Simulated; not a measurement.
# Does BaPbO3 in Pm-3m form from BaO2 and PbO?

Plane-wave DFT with scalar-relativistic PAW potentials, cutoff 420 eV, Γ-centred meshes chosen by cell and gap, Gaussian smearing with energies taken to zero width. Every cell was relaxed (cell and atoms) in a run of its own, within the symmetry of its start. Functional: PBEsol.

The ternary relaxed to Pm-3m, 5 atoms in the computed cell, a = 4.282 Å; sites (symmetry × multiplicity) Ba m-3m × 1, Pb m-3m × 1, O 4/mm.m × 3.

Total energies hold large constants for each element; a whole number of eV per atom of each element is taken off below, which cancels in a balanced reaction.

| compound | lowest structure computed | structures tried | V (Å³/atom) | gap on mesh (eV) | E (eV per formula unit, common shift removed) |
| --- | --- | --- | --- | --- | --- |
| BaPbO3 | Pm-3m | 1 | 15.70 | 0.00 | -9.1311 |
| BaO2 | I4/mmm | 1 | 16.03 | 2.06 | -6.1333 |
| PbO | P4/nmm | 2 | 20.18 | 1.23 | -2.4548 |

Q: Balance the reaction and work out its energy at 0 K.

A: The balance is BaO2 + PbO → BaPbO3. ΔE = -0.543 eV per formula unit, -109 meV/atom, and the volume changes by -11.2 %. The ternary lies below these binaries, so it can form from them; whether it is stable also hangs on other ternaries and on other oxidation states, which this balance leaves out. Against the elements it is bound by 1.75 eV/atom, 16 times the size of this reaction energy: most of the binding is already in the binaries, and stability is decided by the small rest. A lower form of a binary that wasn't tried would raise the value, and a lower form of the ternary would lower it.

Spin-orbit coupling is left out, which matters for the bands of heavy elements. For Tl, Pb and Bi spin-orbit coupling shifts energies too.

Run times: 6 timed runs behind this took 1.5 to 88 s of wall time each (median 18 s), on 1 to 4 threads of Arm Neoverse V2 (where recorded). Launch command of the longest: `dft run input.yaml --threads 1 --pin off --max-ram 1331MiB --backend cpu --events-out ev --progress --plain --runs-dir out`. Some hosts were shared, and the program was a development build.
